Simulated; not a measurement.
**What moves the field gradients of InP3?**

Cell of run 1: a structure deposited in the COD whose atoms were relaxed with PBE, the cell held.

```xyz
8
Lattice="3.7245 2.1503 3.2950 -3.7245 2.1503 3.2950 0.0000 -4.3007 3.2950" Properties=species:S:1:pos:R:3 pbc="T T T"
In    0.0000    0.0000    2.7095
In    0.0000    0.0000    7.1755
P     2.0615   -1.1902    6.0382
P     0.0000    2.3805    6.0382
P    -2.0615   -1.1902    6.0382
P    -2.0615    1.1902    3.8468
P     2.0615    1.1902    3.8468
P     0.0000   -2.3805    3.8468
```

Atom numbers follow the list; atoms alike are taken as one site, whose name carries the number of the first.

All runs are DFT with the program (plane waves and PAW, scalar-relativistic unless spin–orbit coupling is named, Γ-centred meshes, Fermi–Dirac smearing where given) in this cell.

Run 1: PBE, atoms relaxed; 420 eV, 9×9×9 k-points, smearing 0.05 eV.
Run 2: r2SCAN, at the relaxed atoms; 500 eV, 9×9×9 k-points, smearing 0.05 eV.
Run 3: PBE with spin–orbit coupling, at the relaxed atoms; 420 eV, 9×9×9 k-points, smearing 0.05 eV.
Run 4: LDA, at the relaxed atoms; 420 eV, 9×9×9 k-points, smearing 0.05 eV.
Run 5: PBEsol, at the relaxed atoms; 420 eV, 9×9×9 k-points, smearing 0.05 eV.

```
run  In V_zz (η)    P V_zz (η)
  1  5.73 (0.00)  -4.85 (0.87)
  2  6.09 (0.00)  -5.54 (0.81)
  3            ?             ?
  4  5.68 (0.00)  -4.41 (0.93)
  5  5.67 (0.00)  -4.51 (0.89)
```

V_zz in 10²¹ V/m².

Q: Estimate the row of run 3.

A: In: 5.72 (0.00); P: -4.83 (0.87). It lies nearest to run 1, from whose tensors on these sites it differs by 0.02 at most (largest principal value of the difference, on P). Taken one at a time, the functional (between the two that differ most) moves the tensors on these sites by up to 1.13 (largest principal value of the change, on P), spin–orbit coupling by 0.02 (P).

In runs 1, 2, 3, 4, 5 there is no gap above 0.1 eV, so the gradients can move by 10 % or more with the k-mesh.

Cost: 5 timed runs behind this (inputs of 8 atoms) took 26 s to 3.3 min of wall time each (median 46 s), on one thread of Intel Xeon Platinum 8488C (Sapphire Rapids). Launch command: `dft run input.yaml --threads 1 --pin off --max-ram 3072MiB --backend cpu --events-out ev --progress --plain --runs-dir out`. The hosts were shared with other jobs. The program was a development build.
